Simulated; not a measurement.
Runs of the program on BePd. Symmetry: Pm-3m, No. 221, cubic system. The conventional cell has a = 2.813 Å, b = 2.813 Å, c = 2.813 Å, α = 90.00°, β = 90.00°, γ = 90.00°. Pd (site symmetry m-3m) is surrounded by 8 Be at 2.44 Å. Be (site symmetry m-3m) has 8 Pd at 2.44 Å as nearest neighbours.

```tsv
task	level	U	cell	cutoff (eV)	basis error allowed	gap on the mesh (eV)	pressure (GPa)	relaxed volume (Å³/atom)
relaxation of cell and atoms	LDA+U	Pd d U = 3 eV	relaxed	-	0.001 eV/atom	none	0.0	10.64
relaxation of cell and atoms	LDA+U	Pd d U = 6 eV	relaxed	-	0.001 eV/atom	none	0.0	10.65
relaxation of cell and atoms	LDA+U	Pd d U = 5 eV	relaxed	-	0.001 eV/atom	none	0.0	10.64
relaxation of cell and atoms	LDA+U	Pd d U = 2 eV	relaxed	-	0.001 eV/atom	none	0.0	10.64
relaxation of cell and atoms	LDA+U	Pd d U = 4 eV	relaxed	-	0.001 eV/atom	none	0.0	10.64
relaxation of cell and atoms	LDA+U	Pd d U = 8 eV	relaxed	-	0.001 eV/atom	none	0.0	10.66
band structure	LDA	-	as given	254	0.001 eV/atom	-	(a)	-
band structure	PBEsol	-	as given	254	0.001 eV/atom	-	-3.1	-
relaxation of cell and atoms	LDA	-	relaxed	-	0.001 eV/atom	-	0.0	10.65
```

Alike in all rows: potentials or basis all-electron LAPW, scalar-relativistic; no spin polarisation; k mesh 9 × 9 × 9; smearing fermi-dirac 0.05 eV.

Problem. Estimate the missing entries.

Solution. (a) -8.2.

Caveats: U is the effective U less J, on atomic orbitals that reach past the spheres (some runs); U without spin polarisation on a metal has little footing (some runs); the U is typed as a test and isn't derived for this compound (some runs).

A k mesh can miss the band edges, and the runs leave out spin-orbit coupling on Pd.

A gap of «none» marks a metal or a gap under the smearing width.

Not every run made on this cell is shown here.

Wall-clock times with 2 atoms in the input: LDA band structure, 7.5 s; PBEsol band structure, 9.2 s; LDA cell relaxation, 13 s; LDA+U cell relaxation (6 runs), 18 to 19 s each. They ran on one thread of Arm Neoverse V1 or Arm Neoverse V2. Launch command: `dft run input.yaml --threads 1 --pin off --max-ram 3072MiB --backend cpu --events-out ev --progress --plain --runs-dir out`. Each time covers all that its run computed. The hosts were shared, so the times are rough. The program was a development build.
